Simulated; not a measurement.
Crystal: BaCoSO.

```
Ba Co S O
1.0
     2.01771   -6.45690    0.00000
     2.01771    6.45690    0.00000
     0.00000    0.00000    6.17954
Ba Co S O
2 2 2 2
Direct
  0.38638 0.61362 0.75000
  0.61362 0.38638 0.25000
  0.09436 0.90564 0.75000
  0.90564 0.09436 0.25000
  0.69043 0.30957 0.75000
  0.30957 0.69043 0.25000
  0.00000 0.00000 0.00000
  0.00000 0.00000 0.50000
```

The cell is a database's computed one.

Base run:

```yaml
Program: an electronic-structure code
Functional: PBE
Potentials_or_basis: built-in PAW
Cutoff: "420 eV (not typed: the program's choice for these potentials)"
k_mesh: 6 × 6 × 4
Occupations: fermi-dirac, width 0.05 eV
Spin: collinear spin, ferromagnetic start
Starting_moments: "[0.0, 0.0, 3.0, 3.0, 0.0, 0.0, 0.0, 0.0] μB"
Fixed_moment: 6 μB
```

Its results: pressure -3.6 GPa; site moments Ba +0.00; Co +2.23; S +0.15; O +0.28 μB; largest force 0.445 eV/Å.

**Question.** After a change of settings the same cell gave: pressure -6.9 GPa; site moments Ba -0.00; Co +0.83; S +0.02; O +0.08 μB; largest force 1.105 eV/Å. Which change was it?
A. fixed moment from 6 μB to 5 μB; moments at the start from [0.0, 0.0, 3.0, 3.0, 0.0, 0.0, 0.0, 0.0] to [0.0, 0.0, 2.5, 2.5, 0.0, 0.0, 0.0, 0.0]
B. fixed moment from 6 μB to 2 μB; moments at the start from [0.0, 0.0, 3.0, 3.0, 0.0, 0.0, 0.0, 0.0] to [0.0, 0.0, 1.0, 1.0, 0.0, 0.0, 0.0, 0.0]
C. fixed moment from 6 μB to 8 μB; moments at the start from [0.0, 0.0, 3.0, 3.0, 0.0, 0.0, 0.0, 0.0] to [0.0, 0.0, 4.0, 4.0, 0.0, 0.0, 0.0, 0.0]
D. fixed moment from 6 μB to 4 μB; moments at the start from [0.0, 0.0, 3.0, 3.0, 0.0, 0.0, 0.0, 0.0] to [0.0, 0.0, 2.0, 2.0, 0.0, 0.0, 0.0, 0.0]

**Answer.** B.

Caveats: the total moment is fixed, so each spin has its own Fermi level; the thresholds are loose for stress; forces of over 1 eV/Å show positions far from the minimum, so gaps and moduli don't describe the material at rest (some runs).

Run times: 7 timed runs behind this (PBE single point; inputs of 8 atoms) needed 17 to 25 s of wall time each (median 22 s), on 4 threads of Arm Neoverse V1. Launch command: `dft run input.yaml --threads 4 --pin off --max-ram 11264MiB --backend cpu --events-out ev --progress --plain --runs-dir out`. The hosts were shared with other jobs. The program was a development build.
